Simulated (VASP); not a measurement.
Write the native input for VASP 6.6.1 that does the following.

```yaml
Task: single point
Functional: PBE
Potentials_or_basis: VASP PAW PBE potentials, release 64 (Li_sv, Al)
Cutoff: 520 eV
k_mesh: 4 × 4 × 4
Occupations: gaussian, width 0.1 eV
Spin: no spin polarisation
Dipole_correction: no
Further_INCAR_settings: ALGO = Fast; EDIFF = 1e-06; NBANDS = 14
```

The structure of LiAl3 lies in POSCAR:

```
LiAl3
1.0
    3.9958369700      0.0000000000      0.0000000000
    0.0000000000      3.9958369700      0.0000000000
    0.0000000000      0.0000000000      3.9958369700
Li Al
1 3
Direct
    0.0000000000      0.0000000000      0.0000000000
    0.5000000000      0.5000000000      0.0000000000
    0.5000000000      0.0000000000      0.5000000000
    0.0000000000      0.5000000000      0.5000000000
```

The cell comes from a database or a generator and needn't be the stable form of this composition.

The input as run:

INCAR

```
PREC = Accurate ; ENCUT = 520
EDIFF = 1E-6 ; ISMEAR = 0
SIGMA = 0.1 ; LREAL = False
LASPH = True ; NELM = 80
ALGO = Fast ; ISIF = 2
LWAVE = False ; LCHARG = False
GGA = PE ; NBANDS = 14
```

KPOINTS

```
Automatic mesh
0
Gamma
  4 4 4
```

Potentials or basis: VASP PAW PBE potentials, release 64 (Li_sv, Al).

The run is started by

```console
$ cat potpaw_PBE.64/Li_sv/POTCAR potpaw_PBE.64/Al/POTCAR > POTCAR
$ mpirun -np 1 vasp_std > vasp.out
```

Results of the run:

The band gap on the k mesh is none (metal or under the smearing width).

Caveat: the k mesh is coarse (spacing up to 0.39 Å⁻¹), so the values aren't converged.

Run time: 7.9 s on 1 thread of Intel(R) Xeon(R) Platinum 8488C (Sapphire Rapids), on a shared host, peak memory 0.15 GiB.
